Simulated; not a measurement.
# LaCoAsO (P4/nmm): seeking the equilibrium cell, part 3 of 4

Aim: the volume at which the pressure of LaCoAsO (P4/nmm) vanishes.

DFT PBE+U (U_eff = 3.3 eV on Co 3d), scalar-relativistic, plane waves, PAW.

### 4 The same volume, run 3

File input.yaml:

```yaml
crystal:
  lattice:
    - [4.105177, 0.0, 0.0]
    - [0.0, 4.105177, 0.0]
    - [0.0, 0.0, 8.240372]
  atoms:
    - { symbol: La, position: [0.0, 0.5, 0.852609] }
    - { symbol: La, position: [0.5, 0.0, 0.147391] }
    - { symbol: Co, position: [0.0, 0.0, 0.5], spin: 0.85 }
    - { symbol: Co, position: [0.5, 0.5, 0.5], spin: 0.85 }
    - { symbol: As, position: [0.0, 0.5, 0.36918] }
    - { symbol: As, position: [0.5, 0.0, 0.63082] }
    - { symbol: O, position: [0.0, 0.0, 0.0] }
    - { symbol: O, position: [0.5, 0.5, 0.0] }
basis:
  ecutwfc: 420
  ecutrho_ratio: 4
kpoints:
  mp_grid: { grid: [6, 6, 4] }
hamiltonian:
  xc: pbe
  hubbard: { sites: [{ species: Co, l: d, u_eff: 3.3 }] }
scf:
  occupations: { method: gaussian, width: 0.05 }
  lower_state_search: "off"
output:
  forces: true
  stress: true
  eigenvalues: true
  populations: true
magnetization:
  spin_polarized: true
relax:
  f_tol: 0.04
  max_steps: 40
  cell: { stress_tol: 0.4, fix: [volume] }
checkpoint:
  read: start.run
  write: ck
  compress: false
  write_wavefunctions: false
  write_every: 100000
```

It reads its starting density from start.run, saved by an earlier run on this cell.

On the command line:

```sh
dft run input.yaml --threads 8 --pin off --max-ram 22528MiB --backend cpu --events-out ev --progress --plain --runs-dir out
```

Standard output:

```text
Warning: checkpoint.read: spin seed differs: saved 7771a3237de4…, current 52d62b9e86ac…; the loaded state replaces the seed-built initial guess (but the starting_ns of a DFT+U solve that opens without the state's occupation matrices), so the run may converge into the producing seed's basin, or, where the symmetry group that follows from this deck's starting moments and starting_ns does not hold the saved magnetisation, lose that magnetisation at its first build. Where atoms have moved since the state was saved, this difference can also decide whether moments are moved with them. A self-consistent run of this deck without the state starts from its starting moments and, under a DFT+U term, its starting_ns
Warning: RAYON_NUM_THREADS=8 ignored (pool sized by the plan → 8); use --threads N
La: projections on atomic orbitals take those of the free atom [Kr 4d10] 4f0 5s2 5p6 5d1 6s2, of charge +0.00 (hamiltonian.pseudopotentials.projection_atoms); the dataset's partial waves leave at most 1.9e-5 of an orbital's norm unspanned inside its sphere
Co: projections on atomic orbitals take those of the free atom [Ne] 3s2 3p6 3d7 4s2, of charge +0.00 (hamiltonian.pseudopotentials.projection_atoms); the dataset's partial waves leave at most 1.4e-6 of an orbital's norm unspanned inside its sphere
As: projections on atomic orbitals take those of the free atom [Ar] 3d10 4s2 4p3, of charge +0.00 (hamiltonian.pseudopotentials.projection_atoms); the dataset's partial waves leave at most 1.7e-6 of an orbital's norm unspanned inside its sphere
O: projections on atomic orbitals take those of the free atom [He] 2s2 2p4, of charge +0.00 (hamiltonian.pseudopotentials.projection_atoms); the dataset's partial waves leave at most 1.9e-8 of an orbital's norm unspanned inside its sphere
Engine: dft, aarch64-unknown-linux-gnu
Pseudopotentials: kind: paw
Pseudopotential: La, paw, valence charge 11, recommended cutoff 420 eV (normal), La.paw
Pseudopotential: Co, paw, valence charge 17, recommended cutoff 420 eV (normal), Co.paw
Pseudopotential: As, paw, valence charge 15, recommended cutoff 420 eV (normal), As.paw
Pseudopotential: O, paw, valence charge 6, recommended cutoff 420 eV (normal), O.paw
Functional definition: PBE
  parameter kappa = 0.804
  parameter beta = 0.06672455060314922
  exchange = pbe_x(kappa = kappa, mu = beta*pi^2/3)
  correlation = pbe_c(beta = beta)
Crystal: 8 atoms, lattice volume = 138.871 Å³
Basis set: ecut = 420 eV, 2731 PW (Γ), exchange–correlation on 60×60×120 points (8 copies of the dense FFT grid, shifted against one another)
Bands: 60, of which v1, the nominal top of the filled ones, is band 49 counted from 1 (48 counted from 0)
Symmetry: 16 space group operations
Space group: P4/nmm (ITA 129), of the structure as read, at distance tolerance 5.2e-5 Å
Magnetic group: BNS 129.411 (UNI 1071), of the structure as read, at distance tolerance 5.2e-5 Å
k-points: 30 of 144
Non-local potential: La, projectors of the file, l = 0: 3, l = 1: 2, l = 2: 2, l = 3: 3
Non-local potential: Co, projectors of the file, l = 0: 3, l = 1: 2, l = 2: 3, l = 3: 1
Non-local potential: As, projectors of the file, l = 0: 2, l = 1: 2, l = 2: 3, l = 3: 1
Non-local potential: O, projectors of the file, l = 0: 2, l = 1: 2, l = 2: 1
PAW form: soft (Blöchl's): semilocal exchange-correlation on the pseudo side does not see the compensation charge
PAW one-centre angular grid: La, 590 points (default); XC on 64 Gauss nodes
PAW one-centre angular grid: Co, 590 points (default); XC on 64 Gauss nodes
PAW one-centre angular grid: As, 590 points (default); XC on 64 Gauss nodes
PAW one-centre angular grid: O, 110 points (default); XC on 64 Gauss nodes
Initial density: read from a saved state, or passed on in memory by an earlier SCF of this step, an earlier step, the calling program or the single point that the run made first
Stability of the state it starts from, as read at its close in the collinear treatment: not read negative (Ritz values of 1 − χ₀K, real part plus size of imaginary part, from 0.50 to 0.55, by its mixing steps under the symmetry group of the SCF that read it); its run was given moments
Starting moments: Σ|m| = 1.7 μB on 2 of 8 sites; this step starts from the density that it was given
Initial wavefunctions: pseudopotential atomic-orbital guess
Functional: x = pbe(κ = 0.804, μ = 0.2195149727645171), c = pbe(β = 0.06672455060314922)
iter 1 solved again at ethr=3.33e-7 eV; its pass at ethr=3.10e-3 eV (dr2=3.26e-4 eV) is discarded
SCF iter   1: F=—  HF=-33604.758324 eV  |F-HF|=—  |Δ(HF+E_count)|=         —  Δρ=4.64e-6 (↑2.91e-6 ↓4.64e-6)  dr2=5.79e-8  dr2_m=1.28e-9  M=1.423 μB ∫|m|=1.745 μB  β_m=0.30  ethr=3.33e-7  ⟨swp⟩=3.8  Hψ=24566  notcnv=0
eigensolver tolerance schedule: the retry pair's looser diagonalisation over-reported the residual by 5636.51 of it (diagonalisation noise at 1.53 of the residual, at the tolerance the schedule requests for it); recorded, not acted on — ethr = c·dr2/N_el stays at c = 1.0e-1
preconditioner: auto → Resta (q_TF=auto, 2.574 Å⁻¹)  ε∞=7.4  [insulator: Δε(μ)=0.056 eV  Ē_g=9.491 eV  σ=0.050 eV  W_gap=0.55  n_scr=38 (ndim 8)  ℏωp=24.0 eV  f_vac=0.001  D(μ)=1.18/eV (n_scr^D=2)  ε∞_Penn≈7.4]
spin=Collinear: Resta preconditioning applied to the charge; magnetization (m = ρ↑ − ρ↓) channel mixes plain (no charge-response kernel on spin).
SCF iter   2: F=—  HF=-33604.758324 eV  |F-HF|=—  |Δ(HF+E_count)|=   5.08e-7  Δρ=2.46e-6 (↑2.46e-6 ↓1.64e-6)  dr2=1.67e-8  dr2_m=4.90e-10  M=1.423 μB ∫|m|=1.745 μB  β_m=0.26  ethr=5.91e-11  ⟨swp⟩=10.1  Hψ=17185  notcnv=0
SCF iter   3: F=-33604.758324 eV  HF=-33604.758324 eV  |F-HF|=6.40e-10  |Δ(HF+E_count)|=   1.14e-9  Δρ=7.94e-7 (↑6.06e-7 ↓7.94e-7)  dr2=4.90e-10  dr2_m=5.38e-10  M=1.423 μB ∫|m|=1.745 μB  ethr=1.70e-11  ⟨swp⟩=2.3  Hψ=10264  notcnv=0
SCF 1 converged in 3 iterations: F = -33604.758324 eV  dr2 = 4.90e-10
relax step   1: F+E_penalty+E_count = -33604.75832442 eV  Δ(F+E_penalty+E_count) = +0.000e0 eV  max|allowed force component| = 9.630e-2 eV/Å  Δτ_max = 0.0000 Å  P = +1.104 GPa  Ω = 138.871 Å³  fix = [volume]  reactions: volume +1.104 GPa  (3 SCF iters, dr2 threshold 1.00e-7 eV, accepted)
[... 13 lines left out ...]
relax step   2: F+E_penalty+E_count = -33604.76091119 eV  Δ(F+E_penalty+E_count) = -2.587e-3 eV  max|allowed force component| = 5.116e-2 eV/Å  Δτ_max = 0.0051 Å  P = +0.948 GPa  Ω = 138.871 Å³  energy of the carried Pulay correction = +5.682e-17 eV  fix = [volume]  reactions: volume +0.948 GPa  (7 SCF iters, dr2 threshold 5.80e-7 eV, accepted)
[... 11 lines left out ...]
relax step   3: F+E_penalty+E_count = -33604.76082687 eV  Δ(F+E_penalty+E_count) = +8.433e-5 eV  max|allowed force component| = 6.786e-2 eV/Å  Δτ_max = 0.0065 Å  P = +0.716 GPa  Ω = 138.871 Å³  energy of the carried Pulay correction = +5.682e-17 eV  fix = [volume]  (7 SCF iters, dr2 threshold 1.64e-7 eV, rejected (line search))
[... 12 lines left out ...]
relax step   4: F+E_penalty+E_count = -33604.76112064 eV  Δ(F+E_penalty+E_count) = -2.095e-4 eV  max|allowed force component| = 2.793e-3 eV/Å  Δτ_max = 0.0028 Å  P = +0.835 GPa  Ω = 138.871 Å³  energy of the carried Pulay correction = +1.136e-16 eV  fix = [volume]  reactions: volume +0.835 GPa  (8 SCF iters, accepted)
[... 10 lines left out ...]
relax step   5: F+E_penalty+E_count = -33604.76123807 eV  Δ(F+E_penalty+E_count) = -1.174e-4 eV  max|allowed force component| = 2.800e-3 eV/Å  Δτ_max = 0.0000 Å  P = +0.836 GPa  Ω = 138.871 Å³  fix = [volume]  reactions: volume +0.836 GPa  stress off target by 1.08e-2 GPa on what of the cell is left free  SCF on the basis re-selected at this cell (its energy is not comparable with the rows above)  (4 SCF iters)
basis re-selected at this cell: Δ(F+E_penalty+E_count) = -1.174e-4 eV, ΔP = +0.001 GPa vs the last step (what re-selecting the basis moved, of the pressure what is left beyond the Pulay correction that the steps carried, after the strain that the cell walked since its last selection, with what the two solves' SCF thresholds leave and, on support functions, any second-order correction that the steps lacked; it is no measure of the basis error at this ecutwfc). This SCF's stress stands 1.08e-2 GPa from its target on what of the cell is left free (relax.cell.stress_tol is 4.00e-1 GPa) and its largest allowed force component is 2.80e-3 eV/Å (relax.f_tol is 4.00e-2 eV/Å): within both
SCF converged after 4 iterations
Magnetization: 1.4317 μB (49.7159 up, 48.2841 down)
Absolute magnetization: 1.7651 μB (∫|ρ↑−ρ↓|, with the PAW one-centre terms)
Spin contamination: 0.1026 ħ² per cell (⟨S²⟩ above its minimum at these occupations)
Per-site moments (μB) at R_I (Å): [(-0.0011160326551150489, 0.984215468380023), (-0.0011160326551149546, 0.9842154683800229), (0.7808313806738912, 0.9588559276271097), (0.7808313806738912, 0.9588559276271097), (-0.017942709232281397, 0.9588559276271097), (-0.01794270923228116, 0.9588559276271101), (-0.0024234730011221503, 0.9842154683800229), (-0.002423473001122126, 0.9842154683800229)]
Free energy (F): -33604.761238 eV
Harris-Foulkes:  -33604.761238 eV  (|F-HF|=1.32e-9)
Internal energy: -33604.760197 eV  (E = F + TS)
E sigma→0 (E₀):  -33604.760717 eV
Entropy (-TS):   -0.001041 eV (-0.130 meV/atom)
Fermi energy:    12.638569 eV
--- Per-component energies (eV) ---
  E_band       = -1067.865152
  E_kinetic    = 1856.703463
  E_local      = -15251.884600  (includes V_loc(G=0)·N_el)
  E_nonlocal   = -125.282305
  E_hartree    = 7132.032662
  E_xc         = -904.783713
  E_vxc        = -1055.238399  (∫ρ·V_xc dr)
  E_hubbard    = 4.360418  (on-site DFT+U / exact-exchange correction)
  E_vhub       = -17.873712  (the Hubbard potential's part of the band-sum identity)
  E_paw        = -17865.220121  (= ΣΔE_a)
  E_vpaw       = -738.358136  (= ΣTr[D̂ρ^β])
  E_aug_tail   = 0.005091  (compensation charges beyond the density's cutoff)
  E_ewald      = -8450.691092
  E_smearing   = -0.001041  (= −TS)
  E_closure    = 0.000000  (closes the sum)
  Σ components = -33604.761238   (vs F -33604.761238, Δ=0.00e0)
--- Forces (eV/Å), atoms counted from 1 ---
  atom   1  La     0.00000000     0.00000000     0.00096202
  atom   2  La     0.00000000     0.00000000    -0.00096202
  atom   3  Co     0.00000000     0.00000000     0.00000000
  atom   4  Co     0.00000000     0.00000000    -0.00000000
  atom   5  As     0.00000000     0.00000000    -0.00280045
  atom   6  As     0.00000000     0.00000000     0.00280045
  atom   7  O      0.00000000     0.00000000    -0.00000000
  atom   8  O      0.00000000     0.00000000    -0.00000000
  max |Σ_I F_I| component: 5.55e-17 eV/Å
--- Stress (GPa, compression-positive) ---
        0.841215      -0.000000       0.000000
       -0.000000       0.841215       0.000000
        0.000000       0.000000       0.825015
  P = ⅓ Tr σ = 0.8358 GPa (8.358 kbar)
--- Band table (eV; the first three rows and the last of 60) ---
  k-point 0 ↑: bands = ["-81.5320", "-81.5269", "-45.2180", "-45.2180", "-45.1878", "-45.1878", "-44.1874", "-44.1810", "-22.7414", "-22.7414", "-22.7392", "-22.7392", "-22.7366", "-22.7347", "-22.7344", "-22.7335", "-22.7205", "-22.7168", "-19.3991", "-19.1902", "-6.4684", "-5.2830", "-3.2966", "-3.2966", "-2.8882", "-2.8169", "-2.8169", "-1.7785", "0.6328", "1.9965", "7.6169", "8.2083", "8.3694", "8.4112", "8.4112", "8.4626", "8.8220", "8.8220", "9.0315", "9.5676", "9.5676", "9.8080", "9.8080", "10.5326", "10.8415", "11.0934", "11.6501", "11.6501", "11.8652", "14.4482", "14.4866", "14.8384", "14.8384", "14.9023", "15.2832", "15.3515", "15.5352", "15.5352", "15.5689", "15.5689"]
[... 3 lines left out ...]
Occupation matrices written to <dir>
--- Relaxed structure (4 steps of the walk, 3 accepted, 1 SCFs on fresh bases) ---
  F+E_penalty+E_count = -33604.76123807 eV   max|allowed force component| = 2.800e-3 eV/Å   (the final SCF, on the basis selected at the relaxed cell)
  cell:  # Å, volume = 138.8707 Å³
    - [4.118742959703554, -2.3855518921902365e-36, 0.0]
    - [-2.3855518921902365e-36, 4.118742959703554, 0.0]
    - [0.0, 0.0, 8.186178545421724]
  atoms:
    - { symbol: La, position: [-2.2815919964844356e-35, 0.5, 0.8528082809917699] }
    - { symbol: La, position: [0.5, 1.2461707290035473e-35, 0.14719171900823] }
    - { symbol: Co, position: [3.9492616485333004e-35, 6.597374447665838e-36, 0.49999999999999994] }
    - { symbol: Co, position: [0.5, 0.5, 0.49999999999999994] }
    - { symbol: As, position: [3.91260956826849e-35, 0.5, 0.3683031949149795] }
    - { symbol: As, position: [0.5, -5.497812039721532e-36, 0.6316968050850205] }
    - { symbol: O, position: [-3.527762725487983e-35, 1.4660832105924086e-36, 0.0] }
    - { symbol: O, position: [0.5, 0.5, 0.0] }
--- Löwdin populations: 8 sites ---
  site symbol       q [e]    m [muB]
     0     La     10.3060    -0.0074
     1     La     10.3060    -0.0074
     2     Co     16.6196     0.7780
     3     Co     16.6196     0.7780
     4     As     15.3289    -0.0252
     5     As     15.3289    -0.0252
     6      O      6.4995    -0.0026
     7      O      6.4995    -0.0026
  spilling = 0.005021 (of n_electrons = 98.000000)
```

Run time: 29 s. Hardware: 8 threads of Arm Neoverse V1, shared host; peak memory 1.2 GiB.

Relaxation path:

| step | energy from step 1 (meV/atom) | largest force component (eV/Å) | pressure (GPa) | volume (Å³/atom) |
| --- | --- | --- | --- | --- |
| 1 | 0.0 | 0.096 | 1.10 | 17.359 |
| 2 | -0.3 | 0.051 | 0.95 | 17.359 |
| 3 | -0.3 | 0.068 | 0.72 | 17.359 |
| 4 | -0.3 | 0.003 | 0.84 | 17.359 |
| 5 | -0.4 | 0.003 | 0.84 | 17.359 |

Step 1 is the start. Step 3 was tried and not accepted. Step 5 repeats the geometry before it on a plane-wave basis chosen anew for the final cell, which leaves the energy as it was. The run keeps the 16 symmetry operations that it found, so it can't reach a distortion that breaks them.

In short: volume 17.359 Å³/atom, pressure 0.84 GPa, no gap, moments in the atoms' spheres Co 0.78 μB.

### 5 A new volume, run 4

File input.yaml:

```yaml
crystal:
  lattice:
    - [4.1263788075, 0.0, 0.0]
    - [0.0, 4.1263788075, 0.0]
    - [0.0, 0.0, 8.2013551209]
  atoms:
    - { symbol: La, position: [0.0, 0.5, 0.852808281] }
    - { symbol: La, position: [0.5, 0.0, 0.147191719] }
    - { symbol: Co, position: [0.0, 0.0, 0.5], spin: 0.86 }
    - { symbol: Co, position: [0.5, 0.5, 0.5], spin: 0.86 }
    - { symbol: As, position: [0.0, 0.5, 0.3683031949] }
    - { symbol: As, position: [0.5, 0.0, 0.6316968051] }
    - { symbol: O, position: [0.0, 0.0, 0.0] }
    - { symbol: O, position: [0.5, 0.5, 0.0] }
basis:
  ecutwfc: 420
  ecutrho_ratio: 4
kpoints:
  mp_grid: { grid: [6, 6, 4] }
hamiltonian:
  xc: pbe
  hubbard:
    sites:
      - { species: Co, l: d, u_eff: 3.3, starting_ns: start.occupation_matrices }
    ns_hold: { iters: 6 }
scf:
  occupations: { method: gaussian, width: 0.05 }
  lower_state_search: "off"
output:
  forces: true
  stress: true
  eigenvalues: true
  populations: true
magnetization:
  spin_polarized: true
relax:
  f_tol: 0.01
  max_steps: 40
  cell: { stress_tol: 0.1, fix: [volume] }
```

start.occupation_matrices holds the open shells' occupation matrices from the neighbouring geometry.

On the command line:

```sh
dft run input.yaml --threads 8 --pin off --max-ram 22528MiB --backend cpu --events-out ev --progress --plain --runs-dir out
```

Standard output (excerpt; [...] marks lines left out):

```text
Warning: RAYON_NUM_THREADS=8 ignored (pool sized by the plan → 8); use --threads N
La: projections on atomic orbitals take those of the free atom [Kr 4d10] 4f0 5s2 5p6 5d1 6s2, of charge +0.00 (hamiltonian.pseudopotentials.projection_atoms); the dataset's partial waves leave at most 1.9e-5 of an orbital's norm unspanned inside its sphere
[...]
    - { symbol: O, position: [-8.751301841611319e-36, 4.740288497539465e-36, 6.609896514068557e-21] }
    - { symbol: O, position: [0.5, 0.5, 6.609896514068557e-21] }
--- Löwdin populations: 8 sites ---
  site symbol       q [e]    m [muB]
     0     La     10.2987    -0.0079
     1     La     10.2987    -0.0079
     2     Co     16.6190     0.7800
     3     Co     16.6190     0.7800
     4     As     15.3341    -0.0265
     5     As     15.3341    -0.0265
     6      O      6.5020    -0.0026
     7      O      6.5020    -0.0026
  spilling = 0.005026 (of n_electrons = 98.000000)
```

It took 35 s on 8 threads of Arm Neoverse V1, shared host; peak memory 1.2 GiB.

Relaxation path:

```csv
step,energy from step 1 (meV/atom),largest force component (eV/Å),pressure (GPa),volume (Å³/atom)
1,0.0,0.057,0.17,17.456
2,0.1,0.152,0.52,17.456
3,0.0,0.007,0.32,17.456
4,0.0,0.007,0.32,17.456
```

Step 1 is the start. Step 2 was tried and not accepted. Step 4 repeats the geometry before it on a plane-wave basis chosen anew for the final cell, which leaves the energy as it was. The run keeps the 16 symmetry operations that it found, so it can't reach a distortion that breaks them.

Read off: volume 17.456 Å³/atom, pressure 0.32 GPa, a metal on this mesh, moments in the atoms' spheres Co 0.78 μB.

### 6 The same volume, run 5

File input.yaml:

```yaml
crystal:
  lattice:
    - [4.1244906634, 0.0, 0.0]
    - [0.0, 4.1244906634, 0.0]
    - [0.0, 0.0, 8.2088658107]
  atoms:
    - { symbol: La, position: [0.0, 0.5, 0.8531908271] }
    - { symbol: La, position: [0.5, 0.0, 0.1468091729] }
    - { symbol: Co, position: [0.0, 0.0, 0.5], spin: 0.86 }
    - { symbol: Co, position: [0.5, 0.5, 0.5], spin: 0.86 }
    - { symbol: As, position: [0.0, 0.5, 0.3686714886] }
    - { symbol: As, position: [0.5, 0.0, 0.6313285114] }
    - { symbol: O, position: [0.0, 0.0, 0.0] }
    - { symbol: O, position: [0.5, 0.5, 0.0] }
basis:
  ecutwfc: 420
  ecutrho_ratio: 4
kpoints:
  mp_grid: { grid: [6, 6, 4] }
hamiltonian:
  xc: pbe
  hubbard: { sites: [{ species: Co, l: d, u_eff: 3.3 }] }
scf:
  occupations: { method: gaussian, width: 0.05 }
  lower_state_search: "off"
output:
  forces: true
  stress: true
  eigenvalues: true
  populations: true
magnetization:
  spin_polarized: true
relax:
  f_tol: 0.01
  max_steps: 40
  cell: { stress_tol: 0.1, fix: [volume] }
checkpoint:
  read: start.run
  write: ck
  compress: false
  write_wavefunctions: false
  write_every: 100000
```

It reads its starting density from start.run, saved by an earlier run on this cell.

On the command line:

```sh
dft run input.yaml --threads 8 --pin off --max-ram 22528MiB --backend cpu --events-out ev --progress --plain --runs-dir out
```

Standard output (excerpt; [...] marks lines left out):

```text
Warning: checkpoint.read: spin seed differs: saved c2fadca630a0…, current 4a7c6cd551fa…; the loaded state replaces the seed-built initial guess (but the starting_ns of a DFT+U solve that opens without the state's occupation matrices), so the run may converge into the producing seed's [...]
Warning: RAYON_NUM_THREADS=8 ignored (pool sized by the plan → 8); use --threads N
[...]
    - { symbol: Co, position: [0.0, 0.0, 0.5] }
    - { symbol: Co, position: [0.5, 0.5, 0.5] }
    - { symbol: As, position: [0.0, 0.5, 0.36867148860000004] }
    - { symbol: As, position: [0.5, 0.0, 0.6313285114000001] }
    - { symbol: O, position: [0.0, 0.0, 0.0] }
    - { symbol: O, position: [0.5, 0.5, 0.0] }
--- Löwdin populations: 8 sites ---
  site symbol       q [e]    m [muB]
     0     La     10.2987    -0.0079
     1     La     10.2987    -0.0079
     2     Co     16.6190     0.7800
     3     Co     16.6190     0.7800
     4     As     15.3341    -0.0265
     5     As     15.3341    -0.0265
     6      O      6.5020    -0.0026
     7      O      6.5020    -0.0026
  spilling = 0.005026 (of n_electrons = 98.000000)
```

Wall time 11 s (8 threads of Arm Neoverse V1, shared host); peak memory 1.2 GiB.

The steps of the relaxation:

```csv
step,energy from step 1 (meV/atom),largest force component (eV/Å),pressure (GPa),volume (Å³/atom)
1,0.0,0.007,0.32,17.456
2,0.0,0.007,0.32,17.456
```

Step 1 is the start. Step 2 repeats the geometry before it on a plane-wave basis chosen anew for the final cell, which leaves the energy as it was. The run keeps the 16 symmetry operations that it found, so it can't reach a distortion that breaks them.

Read off: volume 17.456 Å³/atom, pressure 0.32 GPa, metallic, moments in the atoms' spheres Co 0.78 μB.

(Part 3 of 4 ends here.)
